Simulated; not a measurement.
A first try at an equation of state with a fit of BeCo, space group Pm-3m, using the program's Python interface.

`eos_beco.py`
```python
import dft
import numpy as np
from pymatgen.analysis.eos import EOS

VECTORS = np.array([
    [2.606, 0.0, 0.0],
    [0.0, 2.606, 0.0],
    [0.0, 0.0, 2.606],
])
SITES = [
    ("Be", [0.0, 0.0, 0.0], 0.0),
    ("Co", [0.5, 0.5, 0.5], 1.8),
]


def crystal_on(cell):
    crystal = dft.Crystal(lattice=dft.Lattice.of(cell))
    for symbol, position, moment in SITES:
        crystal = crystal.atom(symbol, position, moment=moment or None)
    return crystal

volumes, energies, pressures = [], [], []
for scale in np.linspace(0.94, 1.06, 7):
    cell = VECTORS * scale ** (1 / 3)
    calc = (
        crystal_on(cell).calculation()
        .pseudopotentials("paw")
        .basis(550)
        .spin(dft.SpinTreatment.COLLINEAR)
        .functional("PBEsol")
        .kpoints(11, 11, 11)
        .stress()
    )
    data = calc.run(threads=1, pin="off").report
    volumes.append(abs(np.linalg.det(cell)) / len(SITES))
    energies.append(data["free_energy_ev"] / len(SITES))
    pressures.append(np.trace(data["stress_gpa"]) / 3)
    print(f"V = {volumes[-1]:8.4f} A^3/atom  F = {energies[-1]:.5f} eV/atom  P = {pressures[-1]:8.3f} GPa")

for form in ["vinet", "pourier_tarantola"]:
    fit = EOS(eos_name=form).fit(volumes, energies)
    print(f"{form:18s} V0 {fit.v0:8.4f} A^3/atom  B0 {fit.b0_GPa:7.1f} GPa  B1 {fit.b1:5.2f}")
```

```console
$ python eos_beco.py
Traceback (most recent call last):
  File "eos_beco.py", line 34, in <module>
    data = calc.run(threads=1, pin="off").report
           ~~~~~~~~^^^^^^^^^^^^^^^^^^^^^^
  ...
dft.RefusalError: YAML parse error: `scf.occupations.method` is required: fixed only where the cell keeps a band gap throughout the run, explicit beside scf.occupations.values (under evaluate: without them), else a smearing such as fermi_dirac (scf.occupations.width is optional; its entry in the input reference gives the default)
```
(Library frames cut from the traceback.)

Why does it end like this?

The fault: the occupations aren't stated. The correction:

```diff
--- before
+++ after
@@ -27,2 +27,3 @@
         .pseudopotentials("paw")
+        .occupations("fermi_dirac", width=100 * dft.meV)
         .basis(550)
```

With that change:

```console
$ python eos_beco.py
V =   8.3180 A^3/atom  F = -2592.00705 eV/atom  P =    3.691 GPa
V =   8.4950 A^3/atom  F = -2592.00855 eV/atom  P =   -0.895 GPa
V =   8.6720 A^3/atom  F = -2592.00524 eV/atom  P =   -5.011 GPa
V =   8.8490 A^3/atom  F = -2591.99763 eV/atom  P =   -8.704 GPa
V =   9.0260 A^3/atom  F = -2591.98616 eV/atom  P =  -12.015 GPa
V =   9.2029 A^3/atom  F = -2591.97122 eV/atom  P =  -14.982 GPa
V =   9.3799 A^3/atom  F = -2591.95318 eV/atom  P =  -17.638 GPa
vinet              V0   8.4588 A^3/atom  B0   211.9 GPa  B1  4.14
pourier_tarantola  V0   8.4588 A^3/atom  B0   211.7 GPa  B1  4.06
```

What to keep in mind:
- Absolute energies stand on the zero of these potentials, so only differences at equal settings mean something.
- The magnetic order follows from the starting moments and needn't be the lowest.
- The mesh is modest for a metal, so energies can be off by several to tens of meV an atom and pressures by half a GPa or more; differences at equal mesh fare better.
- Pressure is positive in compression.
- At these settings the cell as given stands under about -9 GPa, so it isn't at this functional's equilibrium volume.
- The starting cell is as deposited in a crystallographic database; the results hold for this polymorph, which needn't be the stable one.
- Timing: 31 s on 1 thread of Arm Neoverse V1, with other jobs on the host, peak memory 0.47 GiB.
